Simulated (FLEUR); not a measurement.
# TaAl3 (I4/mmm) in FLEUR: a series of runs

The runs below take TaAl3 through band structure, equation of state, with r2SCAN.

Program: FLEUR MaX-R8.1 (later development tree). These are calculated values, not measurements. Logs are shortened: lines on timing, memory, paths and dates and some standing lists are left out, and cuts for length are marked.

### Step 1. The structure

The structure is tetragonal, space group I4/mmm (No. 139). Conventional cell: a = 3.841 Å, b = 3.841 Å, c = 8.540 Å, α = 90.00°, β = 90.00°, γ = 90.00°. Ta (site symmetry 4/mmm) is surrounded by 12 Al at 2.72 to 2.87 Å. Around Al (site symmetry -4m2) lie 8 Al at 2.72 to 2.87 Å and 4 Ta at 2.87 Å. Al (site symmetry 4/mmm) is surrounded by 4 Ta at 2.72 Å and 8 Al at 2.87 Å.

### Step 2. Band structure, r2SCAN

The input, inp.xml:

```xml
<?xml version="1.0" encoding="UTF-8" standalone="no"?>
<fleurInput fleurInputVersion="0.39">
   <comment>
      TaAl3                                                                                               
   </comment>
   <calculationSetup>
      <cutoffs Kmax="4.95" Gmax="15.3" GmaxXC="15.3" numbands="0"/>
      <scfLoop itmax="80" minDistance="0.0001" maxIterBroyd="30" imix="Anderson" alpha="0.05" precondParam="0.0" spinf="2.0" sdNocoIR="T"/>
      <coreElectrons ctail="F" frcor="F" kcrel="0" coretail_lmax="0"/>
      <xcFunctional name="LibXC" relativisticCorrections="F">
         <LibXCName exchange="mgga_x_r2scan" correlation="mgga_c_r2scan"/>
         <AuxGGA exchange="117" correlation="130"/>
      </xcFunctional>
      <magnetism jspins="1"/>
      <soc l_soc="F" theta="0.0" phi="0.0" spav="F"/>
      <expertModes spex="0" secvar="F"/>
      <geometryOptimization l_f="F" forcealpha="1.0" forcemix="BFGS" epsdisp="0.00001" epsforce="0.00001"/>
      <ldaU l_linMix="F" mixParam="0.05" spinf="1.0"/>
   </calculationSetup>
   <cell>
      <bzIntegration valenceElectrons="60.0" mode="hist" fermiSmearingEnergy="0.00183747">
         <kPointListSelection listName="default-1"/>
         <!-- k-points included here -->
         <xi:include xmlns:xi="http://www.w3.org/2001/XInclude" href="kpts.xml"> </xi:include>
      </bzIntegration>
      <!-- symmetry operations included here -->
[... 37 lines left out ...]
         <lo type="SCLO" l="2" n="3" eDeriv="2"/>
         <lo type="SCLO" l="3" n="4" eDeriv="2"/>
      </species>
   </atomSpecies>
   <atomGroups>
      <atomGroup species="Tantalum (Ta)">
         <relPos label="                   1">1.000/2.000 1.000/2.000 .0000000000</relPos>
         <force calculate="T" relaxXYZ="TTT"/>
      </atomGroup>
      <atomGroup species="Aluminum (Al)">
         <relPos label="                   2">1.000/4.000 -1.000/4.000 1.000/2.000</relPos>
         <relPos label="                   3">-1.000/4.000 1.000/4.000 1.000/2.000</relPos>
         <force calculate="T" relaxXYZ="TTT"/>
      </atomGroup>
      <atomGroup species="Aluminum (Al)">
         <relPos label="                   4">.0000000000 .0000000000 .0000000000</relPos>
         <force calculate="T" relaxXYZ="TTT"/>
      </atomGroup>
   </atomGroups>
   <output dos="F" band="F" slice="F">
      <checks vchk="F" cdinf="F"/>
      <bandDOS minEnergy="-.5*Htr" maxEnergy="0.5*Htr" sigma="0.015" storeEVData="T"/>
      <vacuumDOS vacdos="F" integ="F" star="F" nstars="0" locx1="0.0" locy1="0.0" locx2="0.0" locy2="0.0" nstm="0" tworkf="0.0"/>
      <unfoldingBand unfoldBand="F" supercellX="1" supercellY="1" supercellZ="1"/>
      <plotting iplot="0" polar="F">
         <plot TwoD="T" vec1="  1.0  0.0  0.0" vec2="  0.0  1.0  0.0" vec3="  0.0  0.0  1.0" zero="  0.0  0.0  0.0" file="plot"/>
      </plotting>
      <chargeDensitySlicing numkpt="0" minEigenval="0.0" maxEigenval="0.0" nnne="0" pallst="F"/>
      <specialOutput eonly="F"/>
      <moessbauerParams electricFieldGradient="T" isomerShift="T" coreHyperfine="T" valenceHyperfine="T"/>
      <magneticCircularDichroism mcd="F" energyLo="-10.0" energyUp="0.0"/>
   </output>
  <!-- We include the file relax.xml here to enable relaxations (see documentation) -->
  <xi:include xmlns:xi="http://www.w3.org/2001/XInclude" href="relax.xml"> <xi:fallback/> </xi:include>
</fleurInput>
```

The input, crystal.txt:

```
TaAl3
&input cartesian=F /
-1.9206000000  1.9206000000  4.2701000000
1.9206000000  -1.9206000000  4.2701000000
1.9206000000  1.9206000000  -4.2701000000
1.8897261246
1.0 1.0 1.0

4
73 0.5000000000  0.5000000000  0.0000000000
13 0.2500000000  0.7500000000  0.5000000000
13 0.7500000000  0.2500000000  0.5000000000
13 0.0000000000  0.0000000000  0.0000000000

&kpt div1=10 div2=10 div3=10 gamma=T /
```

The input, inp.xml (bands):

```
<?xml version="1.0" encoding="UTF-8" standalone="no"?>
<fleurInput fleurInputVersion="0.39">
   <comment>
      TaAl3                                                                                               
   </comment>
   <calculationSetup>
      <cutoffs Kmax="4.95" Gmax="15.3" GmaxXC="15.3" numbands="0"/>
      <scfLoop itmax="80" minDistance="0.0001" maxIterBroyd="30" imix="Anderson" alpha="0.05" precondParam="0.0" spinf="2.0" sdNocoIR="T"/>
      <coreElectrons ctail="F" frcor="F" kcrel="0" coretail_lmax="0"/>
      <xcFunctional name="LibXC" relativisticCorrections="F">
         <LibXCName exchange="mgga_x_r2scan" correlation="mgga_c_r2scan"/>
         <AuxGGA exchange="117" correlation="130"/>
      </xcFunctional>
      <magnetism jspins="1"/>
      <soc l_soc="F" theta="0.0" phi="0.0" spav="F"/>
      <expertModes spex="0" secvar="F"/>
      <geometryOptimization l_f="F" forcealpha="1.0" forcemix="BFGS" epsdisp="0.00001" epsforce="0.00001"/>
      <ldaU l_linMix="F" mixParam="0.05" spinf="1.0"/>
   </calculationSetup>
   <cell>
      <bzIntegration valenceElectrons="60.0" mode="hist" fermiSmearingEnergy="0.00183747">
         <kPointListSelection listName="path-1"/>
         <!-- k-points included here -->
         <xi:include xmlns:xi="http://www.w3.org/2001/XInclude" href="kpts.xml"> </xi:include>
      </bzIntegration>
[... 38 lines left out ...]
         <lo type="SCLO" l="2" n="3" eDeriv="2"/>
         <lo type="SCLO" l="3" n="4" eDeriv="2"/>
      </species>
   </atomSpecies>
   <atomGroups>
      <atomGroup species="Tantalum (Ta)">
         <relPos label="                   1">1.000/2.000 1.000/2.000 .0000000000</relPos>
         <force calculate="T" relaxXYZ="TTT"/>
      </atomGroup>
      <atomGroup species="Aluminum (Al)">
         <relPos label="                   2">1.000/4.000 -1.000/4.000 1.000/2.000</relPos>
         <relPos label="                   3">-1.000/4.000 1.000/4.000 1.000/2.000</relPos>
         <force calculate="T" relaxXYZ="TTT"/>
      </atomGroup>
      <atomGroup species="Aluminum (Al)">
         <relPos label="                   4">.0000000000 .0000000000 .0000000000</relPos>
         <force calculate="T" relaxXYZ="TTT"/>
      </atomGroup>
   </atomGroups>
   <output dos="F" band="T" slice="F">
      <checks vchk="F" cdinf="F"/>
      <bandDOS minEnergy="-.5*Htr" maxEnergy="0.5*Htr" sigma="0.015" storeEVData="T"/>
      <vacuumDOS vacdos="F" integ="F" star="F" nstars="0" locx1="0.0" locy1="0.0" locx2="0.0" locy2="0.0" nstm="0" tworkf="0.0"/>
      <unfoldingBand unfoldBand="F" supercellX="1" supercellY="1" supercellZ="1"/>
      <plotting iplot="0" polar="F">
         <plot TwoD="T" vec1="  1.0  0.0  0.0" vec2="  0.0  1.0  0.0" vec3="  0.0  0.0  1.0" zero="  0.0  0.0  0.0" file="plot"/>
      </plotting>
      <chargeDensitySlicing numkpt="0" minEigenval="0.0" maxEigenval="0.0" nnne="0" pallst="F"/>
      <specialOutput eonly="F"/>
      <moessbauerParams electricFieldGradient="T" isomerShift="T" coreHyperfine="T" valenceHyperfine="T"/>
      <magneticCircularDichroism mcd="F" energyLo="-10.0" energyUp="0.0"/>
   </output>
  <!-- We include the file relax.xml here to enable relaxations (see documentation) -->
  <xi:include xmlns:xi="http://www.w3.org/2001/XInclude" href="relax.xml"> <xi:fallback/> </xi:include>
</fleurInput>
```

Potentials or basis: all-electron, FLAPW.

Started as:

```
$ inpgen -f crystal.txt -profile fastHighL
$ # inp.xml edited to the form shown
$ fleur_MPI
$ fleur_MPI   # second run, on inp.xml (bands)
```

Log:

```text
Welcome to FLEUR        (www.flapw.de)
      MaX-Release 8.1          (www.max-centre.eu)
 func_ids         498         497         498         497
 MetaGGA potential functional detected - V_tau will be computed
 Auxiliary Potential for radial basis: exchange=         117  correlation=         130
The functional 'Re-regularized SCAN exchange by Furness et al' is an exchange functional, it belongs to the 'MGGA' family and is defined in the reference(s):
[1] J. W. Furness, A. D. Kaplan, J. Ning, J. P. Perdew, and J. Sun.,  J. Phys. Chem. Lett. 11, 8208-8215 (2020)
[2] J. W. Furness, A. D. Kaplan, J. Ning, J. P. Perdew, and J. Sun.,  J. Phys. Chem. Lett. 11, 9248-9248 (2020)
The functional 'Re-regularized SCAN correlation by Furness et al' is a correlation functional, it belongs to the 'MGGA' family and is defined in the reference(s):
[1] J. W. Furness, A. D. Kaplan, J. Ning, J. P. Perdew, and J. Sun.,  J. Phys. Chem. Lett. 11, 8208-8215 (2020)
[2] J. W. Furness, A. D. Kaplan, J. Ning, J. P. Perdew, and J. Sun.,  J. Phys. Chem. Lett. 11, 9248-9248 (2020)
 Using same functional for VXC and EXC

 ========== k-point set info ==========
 Selected k-point list: default-1
 k-point list type: mesh
 10 x 10 x 10
 Number of k points: 102

 ------------Calculation Setup---------------------------
 Number of MPI-tasks      :            1
 Number of PE/node        :            1
 Number of OMP-threads    :            1
 Most efficient MPI parallelization for:
           1           2           3           6          17          34          51         102
 Additional eigenvalue parallelization possible
 Number of basis functions:          998
 Approximate size of matrices (H+S) per k-point:         0.015 GB
 --------------------------------------------------------
The functional 'Hammer, Hansen, and Norskov' is an exchange functional, it belongs to the 'GGA' family and is defined in the reference(s):
[... 6 lines left out ...]
 Reset of history
 Reset of history
 Iteration:     1   Distance:      30.68365750 me/bohr^3
The functional 'Hammer, Hansen, and Norskov' is an exchange functional, it belongs to the 'GGA' family and is defined in the reference(s):
[1] B. Hammer, L. B. Hansen, and J. K. Nørskov.,  Phys. Rev. B 59, 7413 (1999)
The functional 'Perdew, Burke & Ernzerhof' is a correlation functional, it belongs to the 'GGA' family and is defined in the reference(s):
[1] J. P. Perdew, K. Burke, and M. Ernzerhof.,  Phys. Rev. Lett. 77, 3865 (1996)
[2] J. P. Perdew, K. Burke, and M. Ernzerhof.,  Phys. Rev. Lett. 78, 1396 (1997)
 Using same functional for VXC and EXC
 Iteration:     2   Distance:      29.20282998 me/bohr^3
The functional 'Hammer, Hansen, and Norskov' is an exchange functional, it belongs to the 'GGA' family and is defined in the reference(s):
[1] B. Hammer, L. B. Hansen, and J. K. Nørskov.,  Phys. Rev. B 59, 7413 (1999)
The functional 'Perdew, Burke & Ernzerhof' is a correlation functional, it belongs to the 'GGA' family and is defined in the reference(s):
[1] J. P. Perdew, K. Burke, and M. Ernzerhof.,  Phys. Rev. Lett. 77, 3865 (1996)
[2] J. P. Perdew, K. Burke, and M. Ernzerhof.,  Phys. Rev. Lett. 78, 1396 (1997)
 Using same functional for VXC and EXC
 Iteration:     3   Distance:      27.71303007 me/bohr^3
The functional 'Hammer, Hansen, and Norskov' is an exchange functional, it belongs to the 'GGA' family and is defined in the reference(s):
[1] B. Hammer, L. B. Hansen, and J. K. Nørskov.,  Phys. Rev. B 59, 7413 (1999)
The functional 'Perdew, Burke & Ernzerhof' is a correlation functional, it belongs to the 'GGA' family and is defined in the reference(s):
[1] J. P. Perdew, K. Burke, and M. Ernzerhof.,  Phys. Rev. Lett. 77, 3865 (1996)
[2] J. P. Perdew, K. Burke, and M. Ernzerhof.,  Phys. Rev. Lett. 78, 1396 (1997)
 Using same functional for VXC and EXC
 Iteration:     4   Distance:       2.56468481 me/bohr^3
The functional 'Hammer, Hansen, and Norskov' is an exchange functional, it belongs to the 'GGA' family and is defined in the reference(s):
[1] B. Hammer, L. B. Hansen, and J. K. Nørskov.,  Phys. Rev. B 59, 7413 (1999)
The functional 'Perdew, Burke & Ernzerhof' is a correlation functional, it belongs to the 'GGA' family and is defined in the reference(s):
[1] J. P. Perdew, K. Burke, and M. Ernzerhof.,  Phys. Rev. Lett. 77, 3865 (1996)
[2] J. P. Perdew, K. Burke, and M. Ernzerhof.,  Phys. Rev. Lett. 78, 1396 (1997)
 Using same functional for VXC and EXC
 Iteration:     5   Distance:       0.90303282 me/bohr^3
The functional 'Hammer, Hansen, and Norskov' is an exchange functional, it belongs to the 'GGA' family and is defined in the reference(s):
[1] B. Hammer, L. B. Hansen, and J. K. Nørskov.,  Phys. Rev. B 59, 7413 (1999)
The functional 'Perdew, Burke & Ernzerhof' is a correlation functional, it belongs to the 'GGA' family and is defined in the reference(s):
[1] J. P. Perdew, K. Burke, and M. Ernzerhof.,  Phys. Rev. Lett. 77, 3865 (1996)
[2] J. P. Perdew, K. Burke, and M. Ernzerhof.,  Phys. Rev. Lett. 78, 1396 (1997)
 Using same functional for VXC and EXC
 Iteration:     6   Distance:       0.72903074 me/bohr^3
The functional 'Hammer, Hansen, and Norskov' is an exchange functional, it belongs to the 'GGA' family and is defined in the reference(s):
[1] B. Hammer, L. B. Hansen, and J. K. Nørskov.,  Phys. Rev. B 59, 7413 (1999)
The functional 'Perdew, Burke & Ernzerhof' is a correlation functional, it belongs to the 'GGA' family and is defined in the reference(s):
[1] J. P. Perdew, K. Burke, and M. Ernzerhof.,  Phys. Rev. Lett. 77, 3865 (1996)
[2] J. P. Perdew, K. Burke, and M. Ernzerhof.,  Phys. Rev. Lett. 78, 1396 (1997)
 Using same functional for VXC and EXC
[... 33 lines left out ...]
[2] J. P. Perdew, K. Burke, and M. Ernzerhof.,  Phys. Rev. Lett. 78, 1396 (1997)
 Using same functional for VXC and EXC
 Iteration:    12   Distance:       0.00350677 me/bohr^3
The functional 'Hammer, Hansen, and Norskov' is an exchange functional, it belongs to the 'GGA' family and is defined in the reference(s):
[1] B. Hammer, L. B. Hansen, and J. K. Nørskov.,  Phys. Rev. B 59, 7413 (1999)
The functional 'Perdew, Burke & Ernzerhof' is a correlation functional, it belongs to the 'GGA' family and is defined in the reference(s):
[1] J. P. Perdew, K. Burke, and M. Ernzerhof.,  Phys. Rev. Lett. 77, 3865 (1996)
[2] J. P. Perdew, K. Burke, and M. Ernzerhof.,  Phys. Rev. Lett. 78, 1396 (1997)
 Using same functional for VXC and EXC
 Iteration:    13   Distance:       0.00107307 me/bohr^3
The functional 'Hammer, Hansen, and Norskov' is an exchange functional, it belongs to the 'GGA' family and is defined in the reference(s):
[1] B. Hammer, L. B. Hansen, and J. K. Nørskov.,  Phys. Rev. B 59, 7413 (1999)
The functional 'Perdew, Burke & Ernzerhof' is a correlation functional, it belongs to the 'GGA' family and is defined in the reference(s):
[1] J. P. Perdew, K. Burke, and M. Ernzerhof.,  Phys. Rev. Lett. 77, 3865 (1996)
[2] J. P. Perdew, K. Burke, and M. Ernzerhof.,  Phys. Rev. Lett. 78, 1396 (1997)
 Using same functional for VXC and EXC
 Iteration:    14   Distance:       0.00105322 me/bohr^3
The functional 'Hammer, Hansen, and Norskov' is an exchange functional, it belongs to the 'GGA' family and is defined in the reference(s):
[1] B. Hammer, L. B. Hansen, and J. K. Nørskov.,  Phys. Rev. B 59, 7413 (1999)
The functional 'Perdew, Burke & Ernzerhof' is a correlation functional, it belongs to the 'GGA' family and is defined in the reference(s):
[1] J. P. Perdew, K. Burke, and M. Ernzerhof.,  Phys. Rev. Lett. 77, 3865 (1996)
[2] J. P. Perdew, K. Burke, and M. Ernzerhof.,  Phys. Rev. Lett. 78, 1396 (1997)
 Using same functional for VXC and EXC
 Iteration:    15   Distance:       0.00023222 me/bohr^3
The functional 'Hammer, Hansen, and Norskov' is an exchange functional, it belongs to the 'GGA' family and is defined in the reference(s):
[1] B. Hammer, L. B. Hansen, and J. K. Nørskov.,  Phys. Rev. B 59, 7413 (1999)
The functional 'Perdew, Burke & Ernzerhof' is a correlation functional, it belongs to the 'GGA' family and is defined in the reference(s):
[1] J. P. Perdew, K. Burke, and M. Ernzerhof.,  Phys. Rev. Lett. 77, 3865 (1996)
[2] J. P. Perdew, K. Burke, and M. Ernzerhof.,  Phys. Rev. Lett. 78, 1396 (1997)
 Using same functional for VXC and EXC
 Iteration:    16   Distance:       0.00002678 me/bohr^3

 ********************************************************************
 Run finished successfully
 Stop message:
   all done
 ********************************************************************
```

It took 14 min on 1 thread of Arm Neoverse V2, shared host; peak memory 0.16 GiB.

What came out:

```yaml
Free_energy: -445006.3070 eV
Band_gap_along_the_path: none (metal or under the smearing width)
Valence_electrons_inside_the_program's_atomic_spheres: Ta 25.38; Al 8.86, 8.89 (radii Ta 2.66, Al 1.98 bohr)
```

Levels at the corners of the path, in eV from the Fermi level:
```csv
point,band 28,band 29,band 30,band 31,band 32,band 33
Γ,-2.40,-2.40,0.12,1.29,1.29,1.93
X,-3.61,-3.39,-2.31,1.33,2.44,2.51
Y,-3.12,-2.50,-2.15,1.72,1.87,2.11
S,-1.90,-1.54,-0.25,1.48,1.95,2.90
Γ,-2.40,-2.40,0.12,1.29,1.29,1.93
Z,-1.53,-1.36,-0.06,-0.06,0.33,3.11
S1,-1.90,-1.54,-0.25,1.48,1.95,2.90
N,-2.44,-1.39,-0.36,1.66,1.91,2.69
P,-2.89,-2.89,-1.86,-0.18,1.65,2.44
Y1,-3.12,-2.50,-2.15,1.72,1.87,2.11
Z,-1.53,-1.36,-0.06,-0.06,0.33,3.11
X,-3.61,-3.39,-2.31,1.33,2.44,2.51
P,-2.89,-2.89,-1.86,-0.18,1.65,2.44
```

Core levels (eV from the Fermi level):
```
atom                                                                                                                                                                                                          levels
1 Ta  1s1/2 -67277.1, 2s1/2 -11546.8, 2p1/2 -11032.9, 2p3/2 -9762.6, 3s1/2 -2641.0, 3p1/2 -2413.1, 3p3/2 -2139.6, 4s1/2 -534.2, 3d3/2 -1755.7, 3d5/2 -1696.1, 4p1/2 -440.3, 4p3/2 -377.4, 4d3/2 -223.3, 4d5/2 -211.7
2 Al                                                                                                                                                                                                   1s1/2 -1505.8
3 Al                                                                                                                                                                                                   1s1/2 -1505.8
4 Al                                                                                                                                                                                                   1s1/2 -1505.9
```

Caveat: the meta-GGA is that of a development version, with a GGA for the radial functions and cores and without core tails; spin-orbit coupling is left out, which moves the levels of the heavy elements.

### Step 3. Equation of state, r2SCAN, 14.81 Å³/atom (volume scaled by 0.94)

Changes to inp.xml since step 2:

```diff
@@ -6,3 +6,3 @@
    <calculationSetup>
-      <cutoffs Kmax="4.95" Gmax="15.3" GmaxXC="15.3" numbands="0"/>
+      <cutoffs Kmax="5.1" Gmax="15.8" GmaxXC="15.8" numbands="0"/>
       <scfLoop itmax="80" minDistance="0.0001" maxIterBroyd="30" imix="Anderson" alpha="0.05" precondParam="0.0" spinf="2.0" sdNocoIR="T"/>
@@ -27,3 +27,3 @@
       <xi:include xmlns:xi="http://www.w3.org/2001/XInclude" href="sym.xml"> </xi:include>
-      <bulkLattice scale="1.0">
+      <bulkLattice scale="0.9795861087">
          <bravaisMatrix>
@@ -37,3 +37,3 @@
       <species name="Tantalum (Ta)" element="Ta" atomicNumber="73">
-         <mtSphere radius="2.66" gridPoints="879" logIncrement="0.015"/>
+         <mtSphere radius="2.64" gridPoints="879" logIncrement="0.015"/>
          <atomicCutoffs lmax="10" lnonsphr="10"/>
@@ -52,3 +52,3 @@
       <species name="Aluminum (Al)" element="Al" atomicNumber="13">
-         <mtSphere radius="1.98" gridPoints="655" logIncrement="0.017"/>
+         <mtSphere radius="1.92" gridPoints="655" logIncrement="0.017"/>
          <atomicCutoffs lmax="8" lnonsphr="8"/>
```

Potentials or basis: all-electron, FLAPW.

Started as:

```
$ inpgen -f crystal.txt -profile fastHighL
$ # inp.xml edited to the form shown
$ fleur_MPI
```

It took 14 min on 1 thread of Arm Neoverse V2, shared host; peak memory 0.16 GiB.

Results (log left out):

```yaml
Free_energy: -445006.2226 eV
Band_gap_on_the_k_mesh: none (metal or under the smearing width)
Valence_electrons_inside_the_program's_atomic_spheres: Ta 25.46; Al 8.81, 8.83 (radii Ta 2.64, Al 1.92 bohr)
```

Caveat: the meta-GGA is that of a development version, with a GGA for the radial functions and cores and without core tails.

### Step 4. Equation of state, r2SCAN, 15.12 Å³/atom (volume scaled by 0.96)

Changes to inp.xml since step 3:

```diff
@@ -27,3 +27,3 @@
       <xi:include xmlns:xi="http://www.w3.org/2001/XInclude" href="sym.xml"> </xi:include>
-      <bulkLattice scale="0.9795861087">
+      <bulkLattice scale="0.9864848297">
          <bravaisMatrix>
```

Started as:

```
$ inpgen -f crystal.txt -profile fastHighL
$ # inp.xml edited to the form shown
$ fleur_MPI
```

Run time: 14 min. Hardware: 1 thread of Arm Neoverse V2, shared host; peak memory 0.16 GiB.

It converged, with:

```yaml
Free_energy: -445006.2763 eV
Band_gap_on_the_k_mesh: none (metal or under the smearing width)
Valence_electrons_inside_the_program's_atomic_spheres: Ta 25.41; Al 8.79, 8.82 (radii Ta 2.64, Al 1.92 bohr)
```

Caveat: the meta-GGA is that of a development version, with a GGA for the radial functions and cores and without core tails.

[end of part 1 of 2]
